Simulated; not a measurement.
**BN: band structure with r2SCAN**

**What was measured.**

From a printed reference work, monograph, for a bulk crystal of BN at 300 K: band gap 6.4 eV (indirect).

The system is BN.

```
N B
1.0
     0.00000    1.81300    1.81300
     1.81300    0.00000    1.81300
     1.81300    1.81300    0.00000
N B
1 1
Direct
  0.25000 0.25000 0.25000
  0.00000 0.00000 0.00000
```

The cell is a database's computed one.

* Program: an electronic-structure code
* Task: band structure
* Functional: r2SCAN
* Potentials or basis: all-electron LAPW, scalar-relativistic
* Cutoff: 446 eV (chosen from the basis error)
* Basis error allowed: 0.001 eV/atom
* k mesh: 13 × 13 × 13
* Occupations: fermi-dirac, width 0.05 eV
* Spin: no spin polarisation

```json
{
 "Pressure": "-5.1 GPa",
 "Band gap on the k mesh": "5.05 eV, indirect (least direct gap 9.50 eV)",
 "Band gap along the path": "4.98 eV, indirect (least direct gap 9.50 eV)"
}
```

Levels at the corners of the path, in eV from the valence-band top:
| point | band 4 | band 5 | band 6 | band 7 | band 8 | band 9 |
| --- | --- | --- | --- | --- | --- | --- |
| Γ | 0.00 | 0.00 | 0.00 | 9.50 | 9.50 | 9.50 |
| X | -9.26 | -5.05 | -5.05 | 4.98 | 9.76 | 19.14 |
| W | -7.93 | -7.13 | -6.61 | 10.30 | 14.16 | 15.41 |
| K | -8.46 | -7.82 | -4.19 | 7.48 | 13.60 | 16.87 |
| Γ | 0.00 | 0.00 | 0.00 | 9.50 | 9.50 | 9.50 |
| L | -10.99 | -1.99 | -1.99 | 10.66 | 11.44 | 11.44 |
| U | -8.46 | -7.82 | -4.19 | 7.48 | 13.60 | 16.87 |
| W | -7.93 | -7.13 | -6.61 | 10.30 | 14.16 | 15.41 |

It took 9.5 s on 1 thread of Arm Neoverse V2 (shared host), peak memory 0.27 GiB.

Against the measured gap of BN, 6.4 eV (indirect; 300 K; a printed reference work, monograph), the calculated 4.98 eV is off by -1.42 eV. The value is that of r2SCAN, without temperature or zero-point motion. The cell is a database's relaxed one, not the measured one, which moves gaps too.
